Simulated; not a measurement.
# ZnCu2SiTe4: the band gap up the ladder of functionals

One table from this session's results is given with a row withheld; the runs are named, their logs left out.

Code: an electronic-structure code. PAW datasets, plane waves. (Simulation; spin polarisation is off.)

**The cell**

The cell was relaxed beforehand with r2SCAN.

It is tetragonal, I-42m (No. 121); a = 5.980 Å, c = 11.900 Å in the conventional setting, 26.59 Å³ an atom. Zn has 4 Te at 2.67 Å; Si has 4 Te at 2.56 Å; Cu has 4 Te at 2.56 Å; Te has 2 Cu at 2.56 Å and 1 Si at 2.56 Å and 1 Zn at 2.67 Å.

Structure file:

```
CELL_PARAMETERS angstrom
-2.98981 2.98981 5.95015
2.98981 -2.98981 5.95015
2.98981 2.98981 -5.95015
ATOMIC_POSITIONS crystal
Zn 0.00000 0.00000 0.00000
Si 0.50000 0.50000 0.00000
Cu 0.75000 0.25000 0.50000
Cu 0.25000 0.75000 0.50000
Te 0.38770 0.87130 0.00000
Te 0.87130 0.38770 0.00000
Te 0.61230 0.61230 0.48360
Te 0.12870 0.12870 0.51640
```

The first run:

Input file input.yaml:

```yaml
crystal:
  lattice:
    - [-2.989808413, 2.989808413, 5.9501465659]
    - [2.989808413, -2.989808413, 5.9501465659]
    - [2.989808413, 2.989808413, -5.9501465659]
  atoms:
    - { symbol: Zn, position: [0.0, 0.0, 0.0] }
    - { symbol: Si, position: [0.5, 0.5, 0.0] }
    - { symbol: Cu, position: [0.75, 0.25, 0.5] }
    - { symbol: Cu, position: [0.25, 0.75, 0.5] }
    - { symbol: Te, position: [0.3877001501, 0.8713024811, 0.0] }
    - { symbol: Te, position: [0.8713024811, 0.3877001501, 0.0] }
    - { symbol: Te, position: [0.6122998499, 0.6122998499, 0.483602331] }
    - { symbol: Te, position: [0.1286975189, 0.1286975189, 0.516397669] }
kpoints:
  mp_grid: { grid: [6, 6, 6] }
  band_path:
    path:
      - [[0.0, 0.0, 0.0], [1.051210935437e-17, 2.662147485136e-17, 0.5], [0.25, 0.25, 0.25], [3.912751639016e-17, 0.5, -3.788019929452e-18], [0.0, 0.0, 0.0], [0.5, 0.5, -0.5], [0.3131206410389, 0.6868793589611, -0.3131206410389]]
      - [[-0.3131206410389, 0.3131206410389, 0.3131206410389], [0.0, 0.0, 0.0]]
      - [[1.051210935437e-17, 2.662147485136e-17, 0.5], [-0.1262412820778, 0.1262412820778, 0.5]]
      - [[0.5, 0.5, -0.1262412820778], [0.5, 0.5, -0.5]]
    npoints: 10
hamiltonian:
  xc: pbe
scf:
  occupations: { method: fermi_dirac, width: 0.02 }
  n_extra_bands: 6
output:
  forces: true
  stress: true
  eigenvalues: true
```

The run is started by

```console
$ dft run input.yaml --threads 4 --pin off --max-ram 5529MiB --backend cpu --events-out ev --progress --plain --runs-dir out
```

Among the steps run: Band structure with PBE; r2SCAN at the same geometry; Single point with HSE06; PBE+SOC; PBE0 at the same geometry.

One of the session's tables, all rows but one given; the rest of the session is left out.

```
  level  gap (eV)
    PBE      0.25
 r2SCAN      0.50
  HSE06      1.02
PBE+SOC      0.09
   PBE0         ?
```

**Question.** Estimate the row for PBE0.

As computed: gap (eV): 1.65. In the column «gap (eV)» it is the highest.

Meshes: PBE 6×6×6, r2SCAN 6×6×6, HSE06 4×4×4, PBE+SOC 6×6×6, PBE0 4×4×4

PBE reaches 24 % of the HSE06 value, and r2SCAN 49 %. PBE0 lies 0.63 eV above HSE06, which differs from it by screening the long-range exchange.

To keep in mind: Warnings in the runs' records: stress exchange threshold loose, stress scf threshold loose.

Timing: 5 timed runs behind this (inputs of 8 atoms) took 13 s to 3.2 min of wall time each (median 63 s), on 4 threads of Intel Xeon 6975P-C (Granite Rapids). For example: PBE band structure, 13 s; r2SCAN single point, 13 s; HSE06 single point, 3 min; PBE0 single point, 3.2 min. This isn't a like-for-like benchmark. The hosts were shared, and the program was a development build.
